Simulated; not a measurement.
# SiO2 (P6_422): a series of runs

Aim: see how the results for SiO2 move with the level of theory and the settings. Levels: LDA, PBE. Tasks: relaxation of cell and atoms.

Program: an electronic-structure code. These are calculated values, not measurements. Logs are shortened: lines on timing, memory, paths and dates and some standing lists are left out, and cuts for length are marked.

## Step 1: The structure

It takes space group P6_422 (No. 181, hexagonal). The conventional cell has a = 5.061 Å, b = 5.061 Å, c = 5.541 Å, α = 90.00°, β = 90.00°, γ = 120.00°. Si (site symmetry 222) has 4 O at 1.61 Å as nearest neighbours. O (site symmetry 2) has 2 Si at 1.61 Å as nearest neighbours.

The cell comes from a database or a generator and needn't be the stable form of this composition.

## Step 2: Relaxation of cell and atoms, LDA

Input file input.yaml:

```yaml
crystal:
  lattice:
    - [5.0605222284, 0.0, 0.0]
    - [-2.5302611142, 4.3825408062, 0.0]
    - [0.0, 0.0, 5.54135331]
  atoms:
    - { symbol: Si, position: [0.5, 0.0, 0.0] }
    - { symbol: Si, position: [0.5, 0.5, 0.6666666667] }
    - { symbol: Si, position: [0.0, 0.5, 0.3333333333] }
    - { symbol: O, position: [0.20860537, 0.79139463, 0.1666666667] }
    - { symbol: O, position: [0.20860537, 0.41721074, 0.5] }
    - { symbol: O, position: [0.41721074, 0.20860537, 0.8333333333] }
    - { symbol: O, position: [0.79139463, 0.20860537, 0.1666666667] }
    - { symbol: O, position: [0.79139463, 0.58278926, 0.5] }
    - { symbol: O, position: [0.58278926, 0.79139463, 0.8333333333] }
hamiltonian:
  xc: lda
  pseudopotentials: { kind: paw }
kpoints:
  mp_grid: { grid: [6, 6, 5] }
scf:
  occupations: { method: fermi_dirac, width: 0.05 }
output:
  forces: true
  stress: true
  eigenvalues: true
  write_density: true
  write_potential: true
  elf: true
  volumetric_format: npy
relax:
  f_tol: 0.01
  max_steps: 40
  cell: { stress_tol: 0.05 }
```

Potentials or basis: built-in PAW.

Run with:

```console
dft run input.yaml --threads 4 --pin off --max-ram 11264MiB --backend cpu --events-out ev --progress --plain --runs-dir out
```

Output:

```text
Warning: RAYON_NUM_THREADS=4 ignored (pool sized by the plan → 4); use --threads N
Engine: dft, aarch64-unknown-linux-gnu
Pseudopotentials: kind: paw
Pseudopotential: Si, paw, valence charge 4, recommended cutoff 420 eV (normal), Si.paw
Pseudopotential: O, paw, valence charge 6, recommended cutoff 420 eV (normal), O.paw
Functional definition: SPW92
  exchange = slater_x
  correlation = pw_c
Crystal: 9 atoms, lattice volume = 122.896 Å³
Basis set: ecut = 420 eV, 2449 PW (Γ)
Bands: 33, of which v1, the nominal top of the filled ones, is band 24 counted from 1 (23 counted from 0)
Symmetry: 12 space group operations
Space group: P6422 (ITA 181), of the structure as read, at distance tolerance 5.0e-5 Å
k-points: 21 of 180 (time reversal used)
Non-local potential: Si, projectors of the file, l = 0: 2, l = 1: 2, l = 2: 2
Non-local potential: O, projectors of the file, l = 0: 2, l = 1: 2, l = 2: 1
PAW form: soft (Blöchl's): semilocal exchange-correlation on the pseudo side does not see the compensation charge
PAW frozen core: Si, regenerated for the run's functional, and the local potential with it (the file was generated under x = pbe(κ = 0.804, μ = 0.2195149727645171), c = pbe(β = 0.06672455060314922))
PAW frozen core: O, regenerated for the run's functional, and the local potential with it (the file was generated under x = pbe(κ = 0.804, μ = 0.2195149727645171), c = pbe(β = 0.06672455060314922))
PAW one-centre angular grid: Si, 110 points (default); XC on 64 Gauss nodes
PAW one-centre angular grid: O, 110 points (default); XC on 64 Gauss nodes
Initial density: superposition of atomic densities (neutral atoms: chi_scale 0, normalization atom), corrected by the library's trained network
Initial wavefunctions: pseudopotential atomic-orbital guess
Functional: x = slater, c = lda
SCF iter   1: F=—  HF=-5168.095397 eV  |F-HF|=—  |Δ(HF+E_count)|=         —  Δρ=1.36e-2  dr2=2.06e-1  ethr=1.77e-3  ⟨swp⟩=6.9  Hψ=3884  notcnv=0  defer=9
preconditioner: auto → Resta (q_TF=auto, 2.333 Å⁻¹)  ε∞=3.0  [insulator: Δε(μ)=5.269 eV  Ē_g=16.397 eV  σ=0.050 eV  W_gap=1.00  n_scr=22 (ndim 8)  ℏωp=23.2 eV  f_vac=0.192  D(μ)=0.00/eV (n_scr^D=0)  ε∞_Penn≈3.0]
SCF iter   2: F=—  HF=-5168.036636 eV  |F-HF|=—  |Δ(HF+E_count)|=   5.88e-2  Δρ=3.60e-3  dr2=5.64e-3  ethr=4.29e-4  ⟨swp⟩=2.2  Hψ=1372  notcnv=0  defer=42
SCF iter   3: F=—  HF=-5168.035065 eV  |F-HF|=—  |Δ(HF+E_count)|=   1.57e-3  Δρ=1.64e-3  dr2=1.99e-3  ethr=1.17e-5  ⟨swp⟩=2.5  Hψ=1066  notcnv=0  defer=42
SCF iter   4: F=—  HF=-5168.034444 eV  |F-HF|=—  |Δ(HF+E_count)|=   6.21e-4  Δρ=1.34e-4  dr2=3.56e-5  ethr=4.14e-6  ⟨swp⟩=2.0  Hψ=1083  notcnv=0  defer=42
SCF iter   5: F=—  HF=-5168.034460 eV  |F-HF|=—  |Δ(HF+E_count)|=   1.66e-5  Δρ=2.92e-5  dr2=1.07e-6  ethr=7.42e-8  ⟨swp⟩=2.3  Hψ=1144  notcnv=0  defer=42
SCF iter   6: F=-5168.034461 eV  HF=-5168.034461 eV  |F-HF|=1.29e-8  |Δ(HF+E_count)|=   4.32e-7  Δρ=4.05e-6  dr2=1.45e-8  ethr=2.08e-10  ⟨swp⟩=16.6  Hψ=5423  notcnv=0
SCF 1 converged in 6 iterations: F = -5168.034461 eV  dr2 = 1.45e-8
relax step   1: F+E_penalty+E_count = -5168.03446074 eV  Δ(F+E_penalty+E_count) = +0.000e0 eV  max|allowed force component| = 1.964e-2 eV/Å  Δτ_max = 0.0000 Å  P = -1.715 GPa  Ω = 122.896 Å³  (6 SCF iters, dr2 threshold 1.00e-7 eV, accepted)
Crystal: 9 atoms, lattice volume = 122.305 Å³
Basis set: ecut = 420 eV, 2413 PW (Γ)
Initial density: handed on by an earlier stage of this run
Initial wavefunctions: those handed on with the density
iter 1 solved again at ethr=2.88e-6 eV; its pass at ethr=3.10e-3 eV (dr2=1.38e-3 eV) is discarded
SCF iter   1: F=—  HF=-5168.042465 eV  |F-HF|=—  |Δ(HF+E_count)|=         —  Δρ=1.04e-3  dr2=1.20e-3  ethr=2.88e-6  ⟨swp⟩=2.1  Hψ=2675  notcnv=0
preconditioner: auto → Resta (q_TF=auto, 2.334 Å⁻¹)  ε∞=3.0  [insulator: Δε(μ)=5.479 eV  Ē_g=16.580 eV  σ=0.050 eV  W_gap=1.00  n_scr=22 (ndim 8)  ℏωp=23.3 eV  f_vac=0.175  D(μ)=0.00/eV (n_scr^D=0)  ε∞_Penn≈3.0]
SCF iter   2: F=—  HF=-5168.042087 eV  |F-HF|=—  |Δ(HF+E_count)|=   3.78e-4  Δρ=3.46e-4  dr2=1.14e-4  ethr=2.50e-6  ⟨swp⟩=2.0  Hψ=1071  notcnv=0
SCF iter   3: F=—  HF=-5168.042055 eV  |F-HF|=—  |Δ(HF+E_count)|=   3.15e-5  Δρ=1.56e-4  dr2=3.56e-5  ethr=2.37e-7  ⟨swp⟩=2.0  Hψ=970  notcnv=0
SCF iter   4: F=-5168.042042 eV  HF=-5168.042042 eV  |F-HF|=2.10e-7  |Δ(HF+E_count)|=   1.32e-5  Δρ=2.25e-5  dr2=6.20e-7  ethr=1.87e-9  ⟨swp⟩=11.8  Hψ=6188  notcnv=0
SCF 2 converged in 4 iterations: F = -5168.042042 eV  dr2 = 6.20e-7
[... 52 lines left out ...]
iter 1 solved again at ethr=1.19e-7 eV; its pass at ethr=3.10e-3 eV (dr2=5.73e-5 eV) is discarded
SCF iter   1: F=—  HF=-5168.041783 eV  |F-HF|=—  |Δ(HF+E_count)|=         —  Δρ=6.89e-6  dr2=1.92e-8  ethr=1.19e-7  ⟨swp⟩=3.2  Hψ=5757  notcnv=0
eigensolver tolerance schedule: the retry pair's looser diagonalisation over-reported the residual by 2984.86 of it (diagonalisation noise at 0.13 of the residual, at the tolerance the schedule requests for it); recorded, not acted on — ethr = c·dr2/N_el stays at c = 1.0e-1
preconditioner: auto → Resta (q_TF=auto, 2.337 Å⁻¹)  ε∞=3.0  [insulator: Δε(μ)=5.490 eV  Ē_g=16.615 eV  σ=0.050 eV  W_gap=1.00  n_scr=22 (ndim 8)  ℏωp=23.3 eV  f_vac=0.174  D(μ)=0.00/eV (n_scr^D=0)  ε∞_Penn≈3.0]
SCF iter   2: F=—  HF=-5168.041786 eV  |F-HF|=—  |Δ(HF+E_count)|=   3.16e-6  Δρ=3.39e-6  dr2=8.77e-9  ethr=4.00e-11  ⟨swp⟩=3.1  Hψ=1424  notcnv=0
SCF iter   3: F=—  HF=-5168.041786 eV  |F-HF|=—  |Δ(HF+E_count)|=   1.45e-9  Δρ=1.55e-6  dr2=2.04e-9  ethr=1.83e-11  ⟨swp⟩=2.0  Hψ=1075  notcnv=0
SCF iter   4: F=—  HF=-5168.041786 eV  |F-HF|=—  |Δ(HF+E_count)|=   1.09e-9  Δρ=4.00e-7  dr2=1.22e-10  ethr=4.25e-12  ⟨swp⟩=2.5  Hψ=1063  notcnv=0
SCF iter   5: F=-5168.041786 eV  HF=-5168.041786 eV  |F-HF|=1.82e-12  |Δ(HF+E_count)|=  1.82e-11  Δρ=4.33e-8  dr2=1.63e-12  ethr=1.00e-12  ⟨swp⟩=8.6  Hψ=3604  notcnv=0
SCF 8 converged in 5 iterations: F = -5168.041786 eV  dr2 = 1.63e-12
relax step   8: F+E_penalty+E_count = -5168.04178578 eV  Δ(F+E_penalty+E_count) = +3.364e-4 eV  max|allowed force component| = 5.594e-5 eV/Å  Δτ_max = 0.0000 Å  P = -0.004 GPa  Ω = 121.475 Å³  stress off target by 5.55e-3 GPa  SCF on the basis re-selected at this cell (its energy is not comparable with the rows above)  (5 SCF iters)
basis re-selected at this cell: Δ(F+E_penalty+E_count) = +3.364e-4 eV, ΔP = -0.002 GPa vs the last step (what re-selecting the basis moved, of the pressure what is left beyond the Pulay correction that the steps carried, after the strain that the cell walked since its last selection, with what the two solves' SCF thresholds leave and, on support functions, any second-order correction that the steps lacked; it is no measure of the basis error at this ecutwfc). This SCF's stress stands 5.55e-3 GPa from its target on what of the cell is left free (relax.cell.stress_tol is 5.00e-2 GPa) and its largest allowed force component is 5.59e-5 eV/Å (relax.f_tol is 1.00e-2 eV/Å): within both
SCF converged after 5 iterations
Free energy (F): -5168.041786 eV
Harris-Foulkes:  -5168.041786 eV  (|F-HF|=1.82e-12)
Internal energy: -5168.041786 eV  (E = F + TS)
E sigma→0 (E₀):  -5168.041786 eV
Fermi energy:    4.448125 eV
--- Per-component energies (eV) ---
  E_band       = -253.274290
  E_kinetic    = 1203.017007
  E_local      = -3166.204843  (includes V_loc(G=0)·N_el)
  E_nonlocal   = 376.949747
  E_hartree    = 1138.428750
  E_xc         = -602.161846
  E_vxc        = -704.656966  (∫ρ·V_xc dr)
  E_paw        = -2349.812117  (= ΣΔE_a)
  E_vpaw       = -239.252732  (= ΣTr[D̂ρ^β])
  E_aug_tail   = 0.016036  (compensation charges beyond the density's cutoff)
  E_ewald      = -1769.109041
  E_core_change = 0.834521  (= ΣΔE_core)
  E_smearing   = -0.000000  (= −TS)
  E_closure    = -0.000000  (closes the sum)
  Σ components = -5168.041786   (vs F -5168.041786, Δ=0.00e0)
--- Forces (eV/Å), atoms counted from 1 ---
  atom   1  Si    -0.00000000     0.00000000     0.00000000
  atom   2  Si     0.00000000     0.00000000     0.00000000
  atom   3  Si     0.00000000    -0.00000000     0.00000000
  atom   4  O     -0.00004845     0.00002797    -0.00000000
  atom   5  O     -0.00000000    -0.00005594    -0.00000000
  atom   6  O     -0.00004845    -0.00002797     0.00000000
  atom   7  O      0.00004845    -0.00002797     0.00000000
  atom   8  O     -0.00000000     0.00005594     0.00000000
  atom   9  O      0.00004845     0.00002797    -0.00000000
  max |Σ_I F_I| component: 1.39e-17 eV/Å
--- Stress (GPa, compression-positive) ---
       -0.005550      -0.000000      -0.000000
        0.000000      -0.005550      -0.000000
       -0.000000      -0.000000      -0.001257
  P = ⅓ Tr σ = -0.0041 GPa (-0.041 kbar)
--- Band table (eV; the first three rows and the last of 21) ---
  k-point 0: bands = ["-17.6148", "-16.0911", "-16.0911", "-15.4445", "-15.4082", "-15.4082", "-6.9800", "-6.9800", "-4.1983", "-3.8842", "-3.7819", "-3.7819", "-1.3542", "-1.3244", "-1.3244", "-0.9985", "-0.1408", "-0.1316", "-0.1316", "0.5943", "0.5943", "1.1321", "1.1321", "1.4331", "7.1150", "10.3717", "10.3717", "10.6544", "10.6544", "11.6265", "12.4825", "13.6432", "14.5906"]
  k-point 1: bands = ["-17.5399", "-16.5513", "-15.6826", "-15.4401", "-15.4100", "-15.4100", "-7.7124", "-6.0911", "-4.2421", "-4.1051", "-4.0370", "-3.3902", "-1.3926", "-1.2726", "-1.1447", "-0.8858", "-0.3291", "-0.2074", "-0.1506", "0.0646", "0.7135", "1.0388", "1.4778", "1.4848", "7.4775", "10.1249", "10.2402", "10.5499", "11.1280", "11.8816", "12.3245", "13.4382", "14.1962"]
  k-point 2: bands = ["-17.3216", "-16.9802", "-15.4335", "-15.4291", "-15.4174", "-15.4120", "-8.1335", "-5.2094", "-4.4904", "-4.3075", "-4.2826", "-3.0936", "-1.2708", "-1.1189", "-0.9946", "-0.6402", "-0.6321", "-0.4295", "-0.3801", "-0.2361", "0.4536", "1.2920", "1.5777", "1.6251", "8.3925", "9.4778", "9.8818", "10.9199", "11.6667", "11.7360", "12.5586", "13.4082", "13.4206"]
  k-point 20: bands = ["-17.0859", "-16.5234", "-16.3132", "-15.4592", "-15.4472", "-15.4357", "-6.6621", "-6.1091", "-5.3071", "-3.8896", "-3.5613", "-3.5553", "-1.7136", "-1.3618", "-1.3214", "-0.5423", "-0.4556", "-0.4122", "0.3492", "0.5579", "0.6346", "0.8323", "0.8861", "1.1115", "10.2289", "10.4145", "11.0063", "11.0274", "11.5056", "11.6269", "11.8346", "12.2923", "12.6387"]
--- Relaxed structure (6 steps of the walk, 6 accepted, 2 SCFs on fresh bases) ---
  F+E_penalty+E_count = -5168.04178578 eV   max|allowed force component| = 5.594e-5 eV/Å   (the final SCF, on the basis selected at the relaxed cell)
  cell:  # Å, volume = 121.4746 Å³
    - [5.03866881538352, 0.0, -1.6335867201196283e-35]
    - [-2.51933440769176, 4.363615195378572, -1.333048262902516e-34]
    - [-1.7888037578247343e-35, -1.788803757824734e-34, 5.524883495101824]
  atoms:
    - { symbol: Si, position: [0.5, 1.5118353110565106e-20, 0.0] }
    - { symbol: Si, position: [0.5, 0.5, 0.6666666666666666] }
    - { symbol: Si, position: [8.015653547161296e-36, 0.5, 0.3333333333333333] }
    - { symbol: O, position: [0.20780148039134352, 0.7921985196086566, 0.16666666666666666] }
    - { symbol: O, position: [0.2078014803913435, 0.415602960782687, 0.5] }
    - { symbol: O, position: [0.41560296078268705, 0.2078014803913435, 0.8333333333333334] }
    - { symbol: O, position: [0.7921985196086566, 0.2078014803913435, 0.16666666666666666] }
    - { symbol: O, position: [0.7921985196086567, 0.5843970392173131, 0.5] }
    - { symbol: O, position: [0.584397039217313, 0.7921985196086566, 0.8333333333333334] }
```

It took 19 s on 4 threads of Arm Neoverse V2, shared host; peak memory 0.43 GiB.

Results:

```
Free energy                            : -5168.0418 eV
Relaxed volume                         : 13.50 Å³/atom
Relaxed cell                           : a = 5.039 Å, b = 5.039 Å, c = 5.525 Å, α = 90.00°, β = 90.00°, γ = 120.00°
Space group after relaxing (to 0.05 Å) : P6_422 (No. 181)
Energy gained by relaxing              : 0.8 meV/atom
Ionic steps                            : 8
Pressure after relaxing                : 0.0 GPa
Band gap on the k mesh                 : 5.49 eV, indirect (least direct gap 5.68 eV)
```

Step by step:
```csv
step,energy change (eV),largest force (eV/Å),volume (Å³)
1,0.0000,0.0196,122.90
2,-0.0076,0.0054,122.30
3,-0.0127,0.0281,121.64
4,-0.0131,0.0157,121.60
5,-0.0134,0.0002,121.55
6,-0.0073,0.0002,121.55
7,-0.0077,0.0000,121.47
8,-0.0073,0.0001,121.47
```

Final structure:
```xyz
9
Lattice="5.0387 0.0000 0.0000 -2.5193 4.3636 0.0000 0.0000 0.0000 5.5249" Properties=species:S:1:pos:R:3 pbc="T T T"
Si    2.5193    0.0000    0.0000
Si    1.2597    2.1818    3.6833
Si   -1.2597    2.1818    1.8416
O    -0.9488    3.4568    0.9208
O     0.0000    1.8135    2.7624
O     1.5706    0.9068    4.6041
O     3.4681    0.9068    0.9208
O     2.5193    2.5501    2.7624
O     0.9488    3.4568    4.6041
```

Levels at points of the mesh, in eV from the valence-band top:
```tsv
k point	band 20	band 21	band 22	band 23	band 24	band 25	band 26	band 27	band 28	band 29
(0.00, 0.00, 0.00)	-1.03	-1.03	-0.49	-0.49	-0.19	5.49	8.75	8.75	9.03	9.03
(0.00, -0.50, 0.00)	-1.22	-1.20	-1.02	-0.37	-0.01	7.54	8.38	9.41	9.49	9.49
```

Caveat: odd divisions of the mesh miss points on the zone boundary, where band edges often lie, so the gap on the mesh can be too wide; the plane-wave basis is chosen anew once the cell has moved, so the energies of steps on either side of that aren't comparable; the pressure holds a Pulay correction of +0.8 GPa for the finite cutoff; the PAW data sets come from PBE, with cores solved anew for the run's functional, which leaves a small shift of forces and pressure. A k mesh can miss the band edges.

(Continued in part 2 of 2.)
